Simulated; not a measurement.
# BaSrO2: a single-point run

Aim: a sound single-point run of BaSrO2. The structure is shown as the input types it.

Computed with an electronic-structure code (density functional or hybrid calculation with the settings of its input, plane waves (as first typed), unless a step's input says otherwise).

1 further run of the same task is left out (it didn't finish). Runs told in other sessions of the task aren't counted.

## (1) The starting structure

It takes space group R-3m (No. 166, trigonal). Conventional cell: a = 3.776 Å, b = 3.776 Å, c = 18.620 Å, α = 90.00°, β = 90.00°, γ = 120.00°. Ba (site symmetry -3m) has 6 O at 2.73 Å in its first shell of neighbours. Sr (site symmetry -3m) has 6 O at 2.62 Å in its first shell of neighbours. Around O (site symmetry 3m) lie 3 Sr at 2.62 Å and 3 Ba at 2.73 Å.

As a file:

```cif
data_structure
_symmetry_space_group_name_H-M 'R-3m:H'
_symmetry_Int_Tables_number 166
_cell_length_a 3.7758
_cell_length_b 3.7758
_cell_length_c 18.6201
_cell_angle_alpha 90.000
_cell_angle_beta 90.000
_cell_angle_gamma 120.000
_cell_volume 229.90
loop_
_atom_site_label
_atom_site_type_symbol
_atom_site_symmetry_multiplicity
_atom_site_Wyckoff_symbol
_atom_site_fract_x
_atom_site_fract_y
_atom_site_fract_z
_atom_site_occupancy
Ba1 Ba 3 a 0.00000 0.00000 0.00000 1
Sr1 Sr 3 b 0.66667 0.33333 0.83333 1
O1 O 6 c 0.00000 0.00000 0.75518 1
```

## (2) The calculation

input.yaml reads:

```yaml
crystal:
  lattice:
    - [1.8879106826, 1.0899857408, 6.2066974586]
    - [-1.8879106826, 1.0899857408, 6.2066974586]
    - [0.0, -2.1799714817, 6.2066974586]
  atoms:
    - { symbol: Ba, position: [0.0, 0.0, 0.0] }
    - { symbol: Sr, position: [0.5, 0.5, 0.5] }
    - { symbol: O, position: [0.7551836304, 0.7551836304, 0.7551836304] }
    - { symbol: O, position: [0.2448163696, 0.2448163696, 0.2448163696] }
kpoints:
  mp_grid: { grid: [6, 6, 6] }
hamiltonian:
  xc: pbesol
scf:
  occupations: { method: fixed }
  n_extra_bands: 5
  max_iter: 51
output:
  forces: true
  stress: true
  eigenvalues: true
basis:
  ecutrho_ratio: 2
```

Launch:

```bash
dft run input.yaml --threads 4 --pin off --max-ram 4608MiB --backend cpu --events-out ev --progress --plain --runs-dir out
```

**Question.** How will this run end, and is anything wrong with its input?

This run ends as converged, with warnings (cutoff below recommended). Its log warns: «basis.ecutrho_ratio = 2 (ecutrho = 840 eV) is below the records' recommended 1680 eV»

Look at the input: basis.ecutrho_ratio is 2. The density grid can't hold the products of the orbitals.

To check: delete basis.ecutrho_ratio (the default then holds).

Run times: of two timed runs behind this (inputs of 4 atoms), the shorter took 1.8 s of wall time and the longer 2.6 s, on 4 threads of Arm Neoverse N1. For example: PBEsol single point, 1.8 s. The hosts were shared, so the times are rough. The program was a development build.
